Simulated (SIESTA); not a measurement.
La2O3 under changes of volume

One of the cells (23.124 Å³/atom); the others are scaled copies at fixed shape and fractional positions:

```
La O
1.0
     6.37027    0.00000    0.00000
    -3.18514    5.51682    0.00000
     0.00000    0.00000    3.28989
La O
2 3
Direct
  0.66667 0.33333 0.49810
  0.33333 0.66667 0.50190
  0.50461 0.00000 0.00000
  0.00000 0.50461 0.00000
  0.49539 0.49539 0.00000
```

The cell comes from a database or a generator and needn't be the stable form of this composition.

```yaml
Program: SIESTA 5.4.2
Functional: PBEsol
Potentials_or_basis: PseudoDojo 0.4 standard (PBEsol files)
Basis: DZP (energy shift 0.003 Ry; two zetas on semicore shells)
Grid_cutoff: 800 Ry
Energy_shift: 0.003 Ry
k_mesh: 4 × 4 × 6
Occupations: fermi-dirac, width 0.05 eV
Spin: no spin polarisation
```

```tsv
volume (Å³/atom)	energy over the lowest point (meV/atom)	pressure (GPa)	gap on the mesh (eV)	largest force (eV/Å)
21.736	49.81	9.4	0.98	0.044
22.199	26.75	6.6	1.10	0.044
22.661	11.29	4.1	1.21	0.039
23.124	?	?	?	?
23.586	0.00	0.0	1.34	0.036
24.049	2.82	-1.9	1.34	0.041
24.511	10.61	-3.5	1.34	0.046
```

Question: What does the run at 23.124 Å³/atom give?

Answer: Energy over the lowest point 2.66 meV/atom; pressure 1.9 GPa; gap on the mesh 1.31 eV; largest force 0.030 eV/Å.

Worked out: A Birch-Murnaghan fit of order 3 (a polynomial in V^(-2/3)) to the other rows has its minimum at 23.57 Å³/atom with B0 = V·E''(V) = 97 GPa and B' = 4.5 at fixed shape and positions, which overstates the stiffness. It gives 2.59 meV/atom at 23.124 Å³/atom, against the run's 2.66, and -dE/dV = 1.9 GPa, against 1.9. A parabola through the other rows of the gap, of slope 2.92 eV per unit of ln V there, gives 1.28 eV, against the run's 1.31.

Energies are extrapolated to zero smearing.

Caveats: spin-orbit coupling is left out, which moves the levels of the heavy elements; the basis of atomic orbitals isn't converged, which shifts pressures, moduli and gaps.

A mesh can miss the band edges.

Run times: 7 timed runs behind this (PBEsol single point; inputs of 5 atoms) took 2.4 to 3 min of wall time each (median 2.9 min), on one thread of AMD EPYC 7R43 (Zen 3). Launch command of the longest: `siesta < La2O3.fdf > La2O3.out 2>&1`. The hosts were shared, so the times are rough.
